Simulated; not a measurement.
## MnBr2: the effect of functional

The system is MnBr2.

```
CELL_PARAMETERS angstrom
3.74202 0.00000 0.00000
-1.87101 3.24068 0.00000
0.00000 0.00000 6.06364
ATOMIC_POSITIONS crystal
Br 0.66667 0.33333 0.75000
Br 0.33333 0.66667 0.25000
Mn 0.00000 0.00000 0.00000
```

The cell isn't the ideal one: volume scaled by 0.94.

Alike in all runs:

| Quantity | Value |
| --- | --- |
| Program | unnamed code |
| Task | single point |
| Potentials or basis | built-in PAW |
| k mesh | 8 × 8 × 5 |
| Occupations | fermi-dirac, width 0.05 eV |
| Spin | collinear spin, ferromagnetic start |
| Starting moments | [0.0, 0.0, 4.0] μB |

| functional | cutoff | gap on the mesh (eV) | pressure (GPa) | largest force (eV/Å) |
| --- | --- | --- | --- | --- |
| LDA | 420 eV (not typed: the program's choice for these potentials) | 0.86 | -0.9 | 0.21 |
| PBEsol | 420 eV (not typed: the program's choice for these potentials) | ? | ? | ? |
| r2SCAN | 500 eV (not typed: the program's choice for these potentials) | 2.26 | 4.0 | 0.14 |

Question: What does the run with functional PBEsol give?

Answer: gap on the mesh 1.11 eV; pressure 1.5 GPa; largest force 0.05 eV/Å.

Caveats: odd divisions of the mesh miss points on the zone boundary, where band edges often lie, so the gap on the mesh can be too wide; the cell's inner coordinates are idealised or old, which leaves forces on the atoms; the PAW data sets come from PBE, with cores solved anew for the run's functional, which leaves a small shift of forces and pressure; this functional lacks dispersion, which binds the layers, so the pressure and a relaxed spacing across them are unreliable (some runs); the magnetic or orbital state may not be the lowest (some runs).

A k mesh can miss the band edges.

Runs at the PBE level aren't shown here.

Wall-clock times with 3 atoms in the input: r2SCAN single point, 5.5 s on 2 threads of AMD EPYC 9R45 (Zen 5); PBEsol single point, 8.4 s on 2 threads of AMD EPYC 7R43 (Zen 3); LDA single point, 8.6 s on 2 threads of AMD EPYC 7R43 (Zen 3). Launch command: `dft run input.yaml --threads 2 --pin off --max-ram 5632MiB --backend cpu --events-out ev --progress --plain --runs-dir out`. This isn't a like-for-like benchmark. The hosts were shared, so the times are rough. The program was a development build.
